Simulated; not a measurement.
Input and command of a calculation (plane waves; scalar-relativistic PAW potentials unless the input names others):

```yaml
crystal:
  lattice:
    - [0.0, 2.0208104482, 2.0208104482]
    - [2.0208104482, 0.0, 2.0208104482]
    - [2.0208104482, 2.0208104482, 0.0]
  atoms:
    - { symbol: Al, position: [0.0, 0.0, 0.0] }
basis:
  ecutwfc: 420
kpoints:
  mp_grid: { grid: [18, 18, 18] }
hamiltonian:
  xc: pbe
scf:
  occupations: { method: gaussian, width: 0.1 }
  max_iter: 50
output:
  forces: true
  eigenvalues: true
  stress: true
accuracy: "yes please"
```

```bash
dft run input.yaml --threads 4 --pin off --max-ram 8192MiB --backend cpu --events-out ev --progress --plain --runs-dir out
```

What will the program do with this input?

The program refuses it, because of a value of the wrong type (accuracy: not typed → "yes please"). Without that key it is accepted.

Abridged log:
```
Error: YAML parse error: error: line 21 column 1: unknown variant `yes please`, expected one of low, medium, high
  --> <input>:21:1
   |
19 |   eigenvalues: true
20 |   stress: true
21 | accuracy: "yes please"
   | ^ unknown variant `yes please`, expected one of low, medium, high
```